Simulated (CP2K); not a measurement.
Runs of CP2K 2026.2 on WN2. It takes space group R-3m (No. 166, trigonal). Conventional cell: a = 2.890 Å, b = 2.890 Å, c = 16.400 Å, α = 90.00°, β = 90.00°, γ = 120.00°. Around W (site symmetry -3m) lie 6 W at 2.89 Å and 8 N at 2.90 to 3.06 Å. N (site symmetry 3m) is surrounded by 3 N at 1.70 Å. 

| potentials or basis | ADDED_MOS | gap on the mesh (eV) | pressure (GPa) | largest force (eV/Å) |
| --- | --- | --- | --- | --- |
| POTENTIAL_UZH W GTH-PBE-q14, N GTH-PBE-q5; TZVP-MOLOPT-PBE-GTH basis | [15] | none | -19.1 | 0.39 |
| GTH_POTENTIALS W GTH-PBE-q14, N GTH-PBE-q5; DZVP-MOLOPT-SR-GTH basis | [15] | none | -19.2 | 0.37 |
| GTH_POTENTIALS W GTH-PBE-q14, N GTH-PBE-q5; TZVP-MOLOPT-SR-GTH, TZVP-MOLOPT-GTH basis | [15] | none | (b) | 0.38 |
| POTENTIAL_UZH W GTH-PBE-q14, N GTH-PBE-q5; TZV2P-MOLOPT-PBE-GTH basis | [15] | none | -19.2 | 0.36 |
| GTH_POTENTIALS W GTH-PBE-q14, N GTH-PBE-q5; SZV-MOLOPT-SR-GTH basis | [6] | none | -6.8 | 0.38 |
| POTENTIAL_UZH W GTH-PBE-q14, N GTH-PBE-q5; DZVP-MOLOPT-PBE-GTH basis | [15] | none | -19.0 | 0.39 |
| POTENTIAL_UZH W GTH-PBE-q14, N GTH-PBE-q5; ccGRB-D basis | [15] | none | -17.2 | (a) |

Alike in all rows: task single point; level PBE; no spin polarisation; cell as given; k mesh 11 × 11 × 11; smearing fermi-dirac 0.05 eV.

Task: Fill in the values left out.

Result: (a) 0.52; (b) -19.3.

Caveats: the basis of atomic orbitals isn't converged, which shifts pressures, moduli and gaps; a minimal basis gives rough bond lengths, pressures and levels (some runs).

A k mesh can miss the band edges, and the runs leave out spin-orbit coupling on W.

A gap of «none» marks a metal or a gap under the smearing width.

Run times: 7 timed runs behind this (PBE single point; inputs of 3 atoms) took 46 s to 5.1 min of wall time each (median 2.1 min), on one thread of Arm Neoverse V1. Launch command: `OMP_NUM_THREADS=1 cp2k.psmp -i wn2_scf.inp -o wn2_scf.out`. The hosts were shared with other jobs, which can slow a run.
